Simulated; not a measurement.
TlNi2S2:

```
CELL_PARAMETERS angstrom
-1.89600 1.89600 6.38500
1.89600 -1.89600 6.38500
1.89600 1.89600 -6.38500
ATOMIC_POSITIONS crystal
Tl 0.00000 0.00000 0.00000
Ni 0.25000 0.75000 0.50000
Ni 0.75000 0.25000 0.50000
S 0.64000 0.64000 0.00000
S 0.36000 0.36000 0.00000
```

- Program: an electronic-structure code
- Task: relaxation of cell and atoms
- Functional: BLYP
- Potentials or basis: built-in PAW
- Cutoff: 420 eV (not typed: the program's choice for these potentials)
- k mesh: 10 × 10 × 10
- Occupations: fermi-dirac, width 0.05 eV
- Spin: collinear spin, ferromagnetic start
- Starting moments: [0.0, 1.0, 1.0, 0.0, 0.0] μB

At the start: volume 18.36 Å³/atom.

How do energy, volume and symmetry change on relaxing?

It ends after 7 steps and the volume is 20.70 Å³/atom (+12.7 %); space group I4/mmm (No. 139, to 0.05 Å); moment 0.00 μB per cell.

The path:
```
step  energy change (eV)  largest force (eV/Å)  volume (Å³)
   1              0.0000                1.3324        91.81
   2             -0.3455                0.8034        99.58
   3             -0.4265                0.3996       102.50
   4             -0.4461                0.0253       103.05
   5             -0.4465                0.0059       103.38
   6             -0.4466                0.0001       103.50
   7             -0.4499                0.0005       103.50
```

Final structure:
```yaml
crystal:
  lattice:
    - [-1.95832, 1.95832, 6.74703]
    - [1.95832, -1.95832, 6.74703]
    - [1.95832, 1.95832, -6.74703]
  atoms:
    - { symbol: Tl, position: [0.00000, 0.00000, 0.00000] }
    - { symbol: Ni, position: [0.25000, 0.75000, 0.50000] }
    - { symbol: Ni, position: [0.75000, 0.25000, 0.50000] }
    - { symbol: S, position: [0.66206, 0.66206, 0.00000] }
    - { symbol: S, position: [0.33794, 0.33794, 0.00000] }
```

Caveat: the plane-wave basis is chosen anew once the cell has moved, so the energies of steps on either side of that aren't comparable; the volume moved by +13 % from the deposited cell, more than functionals usually miss; the PAW data sets come from PBE, with cores solved anew for the run's functional, which leaves a small shift of forces and pressure; the starting moments weren't kept.

The BLYP cell relaxation behind this (5 atoms in its input) took 3.5 min on 2 threads of Arm Neoverse V1, with a peak memory of 0.79 GiB. The command was `dft run input.yaml --threads 2 --pin off --max-ram 5632MiB --backend cpu --events-out ev --progress --plain --runs-dir out`. The host was shared, so the time is rough. The program was a development build.
